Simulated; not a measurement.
# Defect calculation, host SrZrO3

Method: DFT PBE, scalar-relativistic, plane waves, PAW. Run with 420 eV cutoff, 2×2×2 k-mesh, shifted by half a step, Gaussian smearing of 0.01 eV, collinear spin.

Host crystal, relaxed:

```
Sr Zr O
1.0
     4.17222    0.00000    0.00000
     0.00000    4.17222    0.00000
     0.00000    0.00000    4.17222
Sr Zr O
1 1 3
Direct
  0.50000 0.50000 0.50000
  0.00000 0.00000 0.00000
  0.00000 0.50000 0.00000
  0.00000 0.00000 0.50000
  0.50000 0.00000 0.00000
```

Supercell of 40 atoms, rows in host cell vectors: 0 2 0; -2 0 0; 0 0 2. Atoms relax at the host's cell, keeping the symmetry that the supercell leaves at the site. The cell is small, so energies carry finite-size errors of tenths of an eV. The host's Kohn–Sham gap is 3.32 eV. Atoms are taken from and returned to the elements' standard states.

The defect is a foreign atom on a Zr site at (0.000, 0.000, 0.000) of the host cell.

| charge | E_f at the valence band top (eV) | moment (μB) | largest move (Å) | atoms near the site |
| --- | --- | --- | --- | --- |
| 0 | 3.50 | 1.00 | 0.07 | 6 O at 2.16 Å |

(1) Which element is it? Judge by the nearest distance in charge 0 and covalent radii.
A. H
B. O
C. Cs
D. Y
E. Ba

Answers

(1) D. The nearest neighbour is O at 2.16 Å, and the summed covalent radii with O are 2.81 Å for Ba, 3.10 Å for Cs, 0.97 Å for H, 1.32 Å for O, 2.56 Å for Y, so Y fits best. Bonds can miss such sums by a tenth of an ångström or more.

Symmetry holds off the tilts and polar distortions that many cubic perovskites undergo.

Run times: 6 of the runs behind this took 1.9 to 39 s of wall time each (median 9.3 s), on 1 to 4 threads of Intel Xeon 6975P-C (Granite Rapids), where recorded. Among them: PBE single point, 1.9 s on 4 threads; PBE relaxation, 24 s on 4 threads. Each time covers all that its run computed. Some machines were shared with other jobs. The program was a development build.
